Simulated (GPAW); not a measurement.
CdSe (Cadmoselite):

```
Cd Se
1.0
     4.30000    0.00000    0.00000
    -2.15000    3.72391    0.00000
     0.00000    0.00000    7.02000
Cd Se
2 2
Direct
  0.66667 0.33333 0.50000
  0.33333 0.66667 0.00000
  0.66667 0.33333 0.88500
  0.33333 0.66667 0.38500
```

```yaml
Program: GPAW 26.7.0
Task: relaxation of cell and atoms
Functional: PBEsol
Dispersion: D3(BJ)
Potentials_or_basis: PAW data sets generated in the run's folder for this functional
Cutoff: 600 eV
Basis: pw
k_mesh: 5 × 5 × 3
Occupations: fermi-dirac, width 0.05 eV
Spin: no spin polarisation
```

At the start: pressure -1.7 GPa; volume 28.10 Å³/atom.

Task: How do energy, volume and symmetry change on relaxing?

Result: Over 13 steps the energy falls by 10.0 meV/atom and the volume is 27.18 Å³/atom (-3.3 %); space group P6_3mc (No. 186, to 0.05 Å).

The path:
```csv
step,energy change (eV),largest force (eV/Å),pressure (GPa),volume (Å³)
1,0.0000,0.2696,-1.68,112.41
2,-0.0084,0.2390,-1.55,112.05
3,-0.0358,0.1301,-0.11,108.94
4,-0.0382,0.0195,-0.43,109.54
5,-0.0386,0.0231,-0.35,109.38
6,-0.0396,0.0079,0.01,108.68
7,-0.0397,0.0047,0.04,108.63
8,-0.0397,0.0118,0.03,108.64
9,-0.0397,0.0164,0.02,108.65
10,-0.0398,0.0221,0.01,108.68
11,-0.0399,0.0210,-0.01,108.71
12,-0.0400,0.0105,-0.01,108.71
13,-0.0400,0.0029,0.00,108.70
```

Final structure:
```
CELL_PARAMETERS angstrom
4.25206 0.00000 0.00000
-2.12603 3.68239 0.00000
0.00000 0.00000 6.94233
ATOMIC_POSITIONS crystal
Cd 0.66667 0.33333 0.50478
Cd 0.33333 0.66667 0.00476
Se 0.66667 0.33333 0.88021
Se 0.33333 0.66667 0.38023
```

Caveat: the real-space grid changes only in steps as the cell moves.

The PBEsol+D3(BJ) cell relaxation behind this (4 atoms in its input) took 3.5 min (wall time) on one thread of Arm Neoverse V2. The host was shared with other jobs, which can slow a run.
